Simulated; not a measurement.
# BaGaSi under strains and displacements

These are results of DFT PBEsol, scalar-relativistic, plane waves, PAW, not measurements.

Cutoff 420 eV; k points 12×12×8 on the computed 3-atom cell (Γ-centred); Gaussian smearing, width 0.10 eV; no spin polarisation.

Reference cell:

```
CELL_PARAMETERS angstrom
4.23780 0.00000 0.00000
-2.11890 3.67004 0.00000
0.00000 0.00000 5.18214
ATOMIC_POSITIONS crystal
Ba 0.00000 0.00000 0.00000
Ga 0.33333 0.66667 0.50000
Si 0.66667 0.33333 0.50000
```

Each variant moves atoms of this cell by the vectors given, if any (Å), and then applies a symmetric strain (tensor components, Cartesian axes). The reference cell isn't relaxed at this level. Energies are per atom at zero smearing, counted from the reference cell. Pressure is positive in compression.

1. no strain; moves: Ba1 (0.013, 0.085, 0.026)
2. strain (xx yy zz yz xz xy, %) 0.71 0.71 -8.29 0.00 0.00 0.00
3. strain (xx yy zz yz xz xy, %) -1.12 -1.12 4.88 0.00 0.00 0.00
4. strain (xx yy zz yz xz xy, %) -4.94 -4.94 4.06 0.00 0.00 0.00
5. strain (xx yy zz yz xz xy, %) -0.94 -0.94 -9.94 0.00 0.00 0.00
6. strain (xx yy zz yz xz xy, %) 1.02 1.02 10.02 0.00 0.00 0.00
7. strain (xx yy zz yz xz xy, %) 5.56 5.56 -0.43 0.00 0.00 0.00
8. no strain; moves: Ga2 (0.078, -0.045, -0.002)
9. strain (xx yy zz yz xz xy, %) -1.59 -1.59 4.41 0.00 0.00 0.00
10. strain (xx yy zz yz xz xy, %) -4.07 -4.07 -2.57 0.00 0.00 0.00
11. strain (xx yy zz yz xz xy, %) -2.10 -2.10 3.90 0.00 0.00 0.00
12. strain (xx yy zz yz xz xy, %) -0.72 -0.72 5.28 0.00 0.00 0.00

The reference cell has pressure -1.84 GPa, largest force 0.000 eV/Å and gap none (metal).

| result | ΔE (meV/atom) | P (GPa) | largest force (eV/Å) |
| --- | --- | --- | --- |
| A | 3.3 | -1.78 | 0.22 |
| B | 13.2 | -1.65 | 0.90 |
| C | 105.0 | -5.11 | 0.00 |
| D | 25.8 | 4.99 | 0.00 |
| E | 28.0 | -2.28 | 0.00 |
| F | 39.5 | 4.92 | 0.00 |
| G | 54.6 | 2.92 | 0.00 |
| H | 81.9 | -5.65 | 0.00 |
| I | 33.2 | -2.79 | 0.00 |
| J | 20.4 | -0.90 | 0.00 |
| K | 14.6 | 1.46 | 0.00 |
| L | 23.5 | -1.65 | 0.00 |

Q: Which variant gave which result?

A: A is 1, B is 8, C is 6, D is 10, E is 3, F is 5, G is 4, H is 7, I is 12, J is 11, K is 2, L is 9.

Spin-orbit coupling is left out, which matters for the bands of heavy elements.

Cost: 13 timed runs behind this (PBEsol single point; inputs of 3 atoms) took 6.4 to 51 s of wall time each (median 8.9 s), on one thread (processor not recorded). Launch command: `dft run input.yaml --threads 1 --pin off --max-ram 1331MiB --backend cpu --events-out ev --progress --plain --runs-dir out`. The program was a development build.
